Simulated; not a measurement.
## HgS

Method: PBE, scalar-relativistic; no spin polarisation; PAW, 420 eV, 10×10×10 k-mesh, Gaussian smearing of 0.05 eV; PAW files: the program's generated set soft_2.

```yaml
crystal:
  lattice:
    - [0.00000, 2.99551, 2.99551]
    - [2.99551, 0.00000, 2.99551]
    - [2.99551, 2.99551, 0.00000]
  atoms:
    - { symbol: Hg, position: [0.00000, 0.00000, 0.00000] }
    - { symbol: S, position: [0.75000, 0.75000, 0.75000] }
```

The chain of runs began from a cell as deposited in COD, expanded in volume.

The run above is the reference. The same cell was run again with other input settings; several of them aren't fit for production, so the rows show the settings' effect and aren't properties of the material.

```tsv
keys changed	outcome	ΔE (meV/atom)	P (GPa)	gap on the mesh (eV)	cell moment (μB)	largest force component (eV/Å)	SCF iterations	rough core-seconds	new warnings
none (reference)	converged	0.0	0.0	0 (bands touch)	–	0.000	–	–	–
basis.xc_grid: 1; hamiltonian.xc: "pbe" → "rpbe"; scf.occupations.width: 0.05 → null; scf.occupations.method: "gaussian" → "tetrahedron"	converged	–	2.1	0 (bands touch)	–	0.000	7	4	band table not solved further; tetrahedron derivatives may miss energy slope
hamiltonian.xc: "pbe" → "r2scan"; scf.lower_state_search: "full"; scf.mixing.preconditioner: "ldos"	converged	–	-1.7	0 (bands touch)	–	0.000	8	220	cutoff below recommended
basis.xc_grid: 3; hamiltonian.dispersion: "d3bj"	converged	–	-2.0	0 (bands touch)	–	0.000	6	4	–
scf.eigensolver.kind: "davidson"; basis.precision: "f64"; scf.algorithm: "direct_min"	converged	0.0	0.0	0 (bands touch)	–	0.000	5	8	–
scf.n_extra_bands: 16; basis.xc_grid: 3	converged	0.0	0.0	0 (bands touch)	–	0.000	6	4	–
```

These changes also left energy (to 0.1 meV/atom), pressure, gap, moment and forces as in the reference: accuracy: "low" | basis.ecutrho_ratio: 4 → 8; scf.lower_state_search: "standard".

ΔE is the energy with the smearing extrapolated to zero. It is left out where the change alters the Hamiltonian or the spin treatment. The varied runs start from atomic densities (corrected by the program's trained start where that serves), with the default search for lower states unless a row changes it.

What happens with these changes: kpoints.mp_grid.grid: [10, 10, 10] → [7, 7, 7]?

outcome converged, ΔE (meV/atom) 0.9, P (GPa) 0.0, gap on the mesh (eV) 0 (bands touch), largest force component (eV/Å) 0.000, SCF iterations 6, rough core-seconds 1.7.

The pair part of a dispersion correction pulls inward (a three-body part mostly pushes out), and in metals and ionic crystals with large ions it often overbinds.

1 further run (cut off, refused for memory, with changed atoms or starts, or in doubt) is left out.

Of the reference: For elements this heavy, spin–orbit coupling would shift levels and gaps; it isn't included here. At this volume the filled and empty bands only touch, so this is a zero-gap semimetal rather than a metal, and a semilocal functional can cause such a touching. The relaxed cell is 7 % larger in volume than the cell of this structure in the Crystallography Open Database (25.05 Å³/atom, 1963).

Hardware for the timed runs behind this: 4 threads of Arm Neoverse V2. The hosts were shared with other jobs. The program was a development build.
